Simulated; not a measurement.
# Diffusion barrier of Zn in ZnSe, part 3 of 3

How high is the barrier in ZnSe when Zn trades places with a neighbouring Zn vacancy? Supercell of 32 sites with charge -2; relaxed ends, then a climbing-image band.

DFT PBE, scalar-relativistic, plane waves, PAW. Earlier steps stand in the parts before.

## (10) Nudged elastic band, a jump of 3.93 Å

The two ends are the relaxed cells above.

input.yaml

```yaml
crystal:
  lattice:
    - [-5.7317611782, -5.7317611782, 5.7317611782]
    - [5.7317611782, -5.7317611782, -5.7317611782]
    - [5.7317611782, 5.7317611782, 5.7317611782]
  atoms:
    - { symbol: Zn, position: [0.2537361234, 0.5, 0.2612707744] }
    - { symbol: Zn, position: [0.507534651, 0.2462638766, 0.2462638766] }
    - { symbol: Zn, position: [0.2537361234, 0.2612707744, 0.5] }
    - { symbol: Zn, position: [0.0, 0.2612707744, 0.7537361234] }
    - { symbol: Zn, position: [0.7612707744, 0.5, 0.7537361234] }
    - { symbol: Zn, position: [0.5, 0.5, 0.0] }
    - { symbol: Zn, position: [1.0, 0.7537361234, 0.2612707744] }
    - { symbol: Zn, position: [0.7462638766, 0.007534651, 0.2462638766] }
    - { symbol: Zn, position: [0.5, 0.0, 0.5] }
    - { symbol: Zn, position: [0.2387292256, -0.007534651, 0.7387292256] }
    - { symbol: Zn, position: [0.0, 0.0, 0.0] }
    - { symbol: Zn, position: [0.7462638766, 0.2462638766, 0.007534651] }
    - { symbol: Zn, position: [0.7612707744, 0.7537361234, 0.5] }
    - { symbol: Zn, position: [0.492465349, 0.7387292256, 0.7387292256] }
    - { symbol: Zn, position: [0.2387292256, 0.7387292256, -0.007534651] }
    - { symbol: Se, position: [0.2490138864, 0.7490138864, 0.2510033944] }
    - { symbol: Se, position: [0.0, 0.7383499328, 0.5] }
    - { symbol: Se, position: [0.501989508, 0.5, 0.2509861136] }
    - { symbol: Se, position: [0.2383499328, 0.5, 0.5] }
    - { symbol: Se, position: [0.0, 0.5, 0.7383499328] }
    - { symbol: Se, position: [0.7510033944, 0.7490138864, 0.7490138864] }
    - { symbol: Se, position: [0.498010492, 0.7489966056, -0.001989508] }
    - { symbol: Se, position: [0.0, 0.001989508, 0.2509861136] }
    - { symbol: Se, position: [0.7616500672, 0.2616500672, 0.2616500672] }
    - { symbol: Se, position: [0.501989508, 0.2509861136, 0.5] }
    - { symbol: Se, position: [0.2490138864, 0.2510033944, 0.7490138864] }
    - { symbol: Se, position: [0.0, 0.2509861136, 0.001989508] }
    - { symbol: Se, position: [0.7509861136, 0.5, 0.001989508] }
    - { symbol: Se, position: [0.7509861136, 0.001989508, 0.5] }
    - { symbol: Se, position: [0.498010492, -0.001989508, 0.7489966056] }
    - { symbol: Se, position: [0.2489966056, -0.001989508, -0.001989508] }
total_charge: -2
basis:
  ecutwfc: 420
  xc_grid: 2
kpoints:
  mp_grid: { grid: [2, 2, 2], shift: [0.5, 0.5, 0.5] }
hamiltonian:
  xc: pbe
scf:
  occupations: { method: gaussian, width: 0.02 }
output:
  forces: true
neb:
  images: 1
  f_tol: 0.05
  max_iterations: 70
  order_check: false
  final_atoms:
    - { symbol: Zn, position: [0.0112707724, 0.5, 0.5037361235] }
    - { symbol: Zn, position: [0.5037361235, 0.2612707724, 0.25] }
    - { symbol: Zn, position: [0.25, 0.2612707724, 0.5037361235] }
    - { symbol: Zn, position: [-0.0037361235, 0.2462638765, 0.7575346489] }
    - { symbol: Zn, position: [0.75, 0.5, 0.75] }
    - { symbol: Zn, position: [0.5037361235, 0.5, 0.0112707724] }
    - { symbol: Zn, position: [1.0112707724, 0.7537361235, 0.25] }
    - { symbol: Zn, position: [0.75, 0.0, 0.25] }
    - { symbol: Zn, position: [0.4887292276, -0.0075346489, 0.4887292276] }
    - { symbol: Zn, position: [0.25, 0.0, 0.75] }
    - { symbol: Zn, position: [-0.0037361235, 0.0075346489, -0.0037361235] }
    - { symbol: Zn, position: [0.7575346489, 0.2462638765, -0.0037361235] }
    - { symbol: Zn, position: [0.7424653511, 0.7387292276, 0.4887292276] }
    - { symbol: Zn, position: [0.4887292276, 0.7387292276, 0.7424653511] }
    - { symbol: Zn, position: [0.25, 0.7537361235, 0.0112707724] }
    - { symbol: Se, position: [0.25, 0.7383499342, 0.25] }
    - { symbol: Se, position: [0.0010033953, 0.7490138869, 0.4990138869] }
    - { symbol: Se, position: [0.4883499342, 0.5, 0.25] }
    - { symbol: Se, position: [0.25, 0.5, 0.4883499342] }
    - { symbol: Se, position: [0.0009861131, 0.5, 0.7519895084] }
    - { symbol: Se, position: [0.7480104916, 0.7489966047, 0.7480104916] }
    - { symbol: Se, position: [0.4990138869, 0.7490138869, 0.0010033953] }
    - { symbol: Se, position: [0.0009861131, 0.0019895084, 0.25] }
    - { symbol: Se, position: [0.7519895084, 0.2509861131, 0.25] }
    - { symbol: Se, position: [0.4990138869, 0.2510033953, 0.4990138869] }
    - { symbol: Se, position: [0.25, 0.2509861131, 0.7519895084] }
    - { symbol: Se, position: [0.0116500658, 0.2616500658, 0.0116500658] }
    - { symbol: Se, position: [0.7519895084, 0.5, 0.0009861131] }
    - { symbol: Se, position: [0.7480104916, -0.0019895084, 0.4989966047] }
    - { symbol: Se, position: [0.4989966047, -0.0019895084, 0.7480104916] }
    - { symbol: Se, position: [0.25, 0.0019895084, 0.0009861131] }
```

Command:

```bash
$ dft run input.yaml --threads 4 --pin off --max-ram 10240MiB --backend cpu --events-out ev --progress --plain --runs-dir out
```

Log, shortened:

```text
Warning: neb: disabling space-group detection — the band's intermediate images generally break the endpoint symmetry, so no spatial operation reduces the k-mesh or symmetrises the density, except that a semilocal band can use its path's symmetry ahead of convergence; time reversal is [...]
Warning: RAYON_NUM_THREADS=4 ignored (pool sized by the plan → 4); use --threads N
[...]
Pseudopotentials: kind: paw
Pseudopotential: Zn, paw, valence charge 12, recommended cutoff 420 eV (normal), Zn.paw
Pseudopotential: Se, paw, valence charge 16, recommended cutoff 420 eV (normal), Se.paw
[...]
NSCF: frozen V_eff on 4 k-points
NEB image 2
[...]
NSCF: frozen V_eff on 4 k-points
NEB end point (image 0): max|allowed force component| = 8.752e-3 eV/Å (the criterion of neb.relax_end_points is 1.000e-2)
NEB end point (image 2): max|allowed force component| = 8.752e-3 eV/Å (the criterion of neb.relax_end_points is 1.000e-2)
NEB image 1
[...]
NEB iter   1: max|band force component| = 1.166e2 eV/Å  barrier→ = 31.4548 eV  barrier← = 31.4548 eV  Δτ_max = 0.1919 Å  (35 SCF iters)
NEB image 1
[...]
SCF iter   1: F=—  HF=-137290.288181 eV  |F-HF|=—  |Δ(HF+E_count)|=         —  Δρ=1.23e-2  dr2=6.41e-1  ethr=1.44e-4  ⟨swp⟩=3.0  Hψ=5188  notcnv=0
```

## (11) The log goes on: climbing-image band for the jump of Zn by 3.93 Å

The log, continued, shortened:

```text
[...]
SCF iter   2: F=—  HF=-137290.209446 eV  |F-HF|=—  |Δ(HF+E_count)|=   7.87e-2  Δρ=6.22e-3  dr2=1.73e-1  ethr=1.44e-4  ⟨swp⟩=3.0  Hψ=2245  notcnv=0
[...]
NEB iter   2: max|band force component| = 3.245e1 eV/Å  barrier→ = 8.1632 eV  barrier← = 8.1632 eV  Δτ_max = 0.0856 Å  (11 SCF iters)
[...]
NEB iter   4: max|band force component| = 8.550e0 eV/Å  barrier→ = 2.6157 eV  barrier← = 2.6157 eV  Δτ_max = 0.1015 Å  (10 SCF iters)
[...]
  atom   1  Zn     0.00000001    -0.00000004     0.01545952
  atom   2  Zn    -0.00011745     0.00100086    -0.00310429
  atom   3  Zn     0.00176849    -0.00176871     0.00148885
  atom   4  Zn    -0.00100087     0.00011738    -0.00310422
  atom   5  Zn    -0.00321331    -0.00321346     0.00348353
  atom   6  Zn     0.00321342     0.00321335     0.00348336
  atom   7  Zn    -0.00305307     0.00305299    -0.00069033
  atom   8  Zn    -0.00285256    -0.00498489     0.00251783
[...]
--- Band table (eV) ---
[...]
```

## (12) The log goes on: climbing-image band for the jump of Zn by 3.93 Å

Output, continued, shortened:

```text
[...]
this run last wrote the band of iteration 11 to <dir>
--- NEB band (3 images, 11 band iterations, 123 SCF iterations) ---
  forward barrier  = 1.286097 eV
  backward barrier = 1.286097 eV
  lagrangian_above_aufbau_ev (what the smearing adds, to first order; not taken off the barriers): saddle image +0.000000 eV, end points +0.000000 and +0.000000 eV
  climbing image's point = of an order that was not read
[...]
    - { symbol: Se, position: [0.002955859780410283, 0.26447703478604734, 0.01673062033560367] }
    - { symbol: Se, position: [0.7482137380948496, 0.5000000106488854, -0.0017862555819667114] }
    - { symbol: Se, position: [0.755418516551047, 1.689278573968611e-8, 0.5054185072661687] }
    - { symbol: Se, position: [0.4915642092756394, -0.009101903041029882, 0.7415641867920634] }
    - { symbol: Se, position: [0.25541851014334016, 6.714846345623471e-9, 0.005418499921305497] }
```

Wall time 7 min (4 threads of Arm Neoverse V2, shared host); peak memory 4.4 GiB.

## (13) What the band shows

Images 0 and 2 are the ends. Energies count from image 0; the path length is the program's own measure over all atoms.

```tsv
image	path (Å)	energy (eV)	Zn1 x y z (Å)	band force (eV/Å)
0	0.000	0.0000	2.91 -2.82 0.09	-
1*	2.189	1.2861	4.30 -1.43 -0.64	0.018
2	4.378	0.0000	5.69 -0.04 0.09	-
```

The star marks the climbing image.

image, energy (eV) and a bar:
```
        0      0.000 
        1      1.286 ##############################
        2      0.000
```

How the highest energy settled:

```tsv
iteration	highest image above image 0 (eV)	largest band force (eV/Å)
1	31.4548	116.641
2	8.1632	32.447
3	4.8137	18.437
4	2.6157	8.550
5	1.8115	4.068
6	1.4828	1.662
7	1.3458	0.320
8	1.3099	0.191
9	1.2926	0.132
10	1.2870	0.081
11	1.2861	0.018
```

Positions of all images (Å):

```xyz
31
Lattice="-5.732 -5.732 5.732 5.732 -5.732 -5.732 5.732 5.732 5.732" Properties=species:S:1:pos:R:3 pbc="T T T" image=0 dE=0.0000
Zn    2.909   -2.823    0.086
Zn   -0.086   -2.909    2.909
Zn    2.909   -0.086    2.823
Zn    5.818    2.823    2.823
Zn    2.823   -2.909    5.818
Zn    0.000   -5.732    0.000
Zn    0.086   -8.554    2.909
Zn   -2.823   -2.909    5.646
Zn    0.000    0.000    5.732
Zn    2.823    2.909    5.646
Zn    0.000    0.000    0.000
Zn   -2.823   -5.646    2.909
Zn    2.823   -5.818    2.909
Zn    5.646   -2.823    2.823
Zn    2.823   -5.646   -2.909
Se    4.305   -4.282   -1.427
Se    7.098   -1.366   -1.366
Se    1.427   -4.305    1.450
Se    4.366   -1.366    1.366
Se    7.098    1.366    1.366
Se    4.282   -4.305    4.305
Se    1.427   -7.159   -1.450
Se    1.450    1.427    1.427
Se   -1.366   -4.366    4.366
Se    1.427   -1.450    4.305
Se    4.305    1.427    4.282
Se    1.450   -1.427   -1.427
Se   -1.427   -7.159    1.450
Se   -1.427   -1.450    7.159
Se    1.427    1.450    7.159
Se   -1.450   -1.427    1.427
31
Lattice="-5.732 -5.732 5.732 5.732 -5.732 -5.732 5.732 5.732 5.732" Properties=species:S:1:pos:R:3 pbc="T T T" image=1 dE=1.2861
Zn    4.299   -1.433   -0.639
Zn    0.013   -3.025    2.864
Zn    2.843    0.022    2.971
Zn    5.890    2.853    2.864
Zn    2.809   -2.923    5.821
Zn    0.057   -5.675    0.089
Zn    0.077   -8.674    2.785
Zn   -2.771   -2.907    5.708
Zn   -0.095    0.041    5.708
Zn    2.825    2.961    5.708
Zn    0.041   -0.095   -0.023
Zn   -2.943   -5.655    2.785
Zn    2.707   -5.719    2.864
Zn    5.754   -2.888    2.971
Zn    2.853   -5.573   -2.868
Se    4.295   -4.137   -1.403
Se    7.003   -1.429   -1.403
Se    1.515   -4.217    1.375
Se    4.299   -1.433    1.722
Se    7.083    1.351    1.375
Se    4.277   -4.367    4.351
Se    1.501   -7.143   -1.381
Se    1.485    1.381    1.388
Se   -1.429   -4.461    4.329
Se    1.365   -1.454    4.351
Se    4.320    1.501    4.351
Se    1.595   -1.437   -1.403
Se   -1.433   -7.165    1.412
Se   -1.433   -1.433    7.227
Se    1.381    1.485    7.120
Se   -1.433   -1.433    1.495
31
Lattice="-5.732 -5.732 5.732 5.732 -5.732 -5.732 5.732 5.732 5.732" Properties=species:S:1:pos:R:3 pbc="T T T" image=2 dE=0.0000
Zn    5.689   -0.043    0.086
Zn    0.043   -2.952    2.823
Zn    2.952   -0.043    2.823
Zn    5.775    2.952    2.909
Zn    2.866   -2.866    5.732
Zn    0.043   -5.689    0.086
Zn   -0.043   -8.684    2.909
Zn   -2.866   -2.866    5.732
Zn   -0.043    0.043    5.646
Zn    2.866    2.866    5.732
Zn    0.043   -0.043   -0.086
Zn   -2.952   -5.775    2.909
Zn    2.780   -5.689    2.823
Zn    5.689   -2.780    2.823
Zn    2.952   -5.689   -2.823
Se    4.232   -4.232   -1.366
Se    7.148   -1.439   -1.427
Se    1.500   -4.232    1.366
Se    4.232   -1.500    1.366
Se    7.170    1.439    1.450
Se    4.293   -4.293    4.282
Se    1.439   -7.148   -1.427
Se    1.439    1.416    1.427
Se   -1.439   -4.316    4.305
Se    1.439   -1.439    4.282
Se    4.316    1.439    4.305
Se    1.500   -1.500   -1.366
Se   -1.439   -7.170    1.450
Se   -1.439   -1.416    7.159
Se    1.416    1.439    7.159
Se   -1.416   -1.439    1.427
```

## (14) Summary of results

What follows sums up all 3 parts. Changes of volume or cell count from the first structure of part 1.

| quantity | value |
| --- | --- |
| relaxed cell (conventional) | a = 5.732 Å, b = 5.732 Å, c = 5.732 Å, α = 90.00°, β = 90.00°, γ = 90.00° |
| space group (0.01 Å) | F-43m (No. 216) |
| volume | 23.54 Å³/atom |
| formation energy (elements from runs with the same settings, not shown) | -0.71 eV/atom |
| barrier forwards | 1.286 eV |
| barrier backwards | 1.286 eV |
| second end relative to first | 0.000 eV |
| highest image | 1 of 0 to 2, climbing |
| band iterations | 11 |
| neighbours of Zn at the start; at the top | 1 Se at 2.43 Å, 1 Se at 2.50 Å, 2 Se at 2.52 Å; 1 Se at 2.36 Å, 4 Se at 2.81 Å, 2 Zn at 3.14 Å |
| step 4, run with xc scan0x (against step 3) | refused |

**Reading.** The cell grew by 3.6 % in volume on relaxing. Against the measured lattice constant a of ZnSe, 5.6685 Å (300 K; a printed reference work, data compilation), the calculated 5.732 Å is off by +1.1 %. That is the cell relaxed with PBE, without thermal expansion or zero-point motion. Along this path the system climbs 1.29 eV from the first end (50 kT at 300 K); with a typical attempt rate of 10^13 per second that is roughly 10^-9 events a second. The two ends lie within 1 meV of each other. The input switches the test of curvatures off, so the top was not shown to be a first-order saddle. In a cell of 32 sites the barrier is good to about a tenth of an eV.
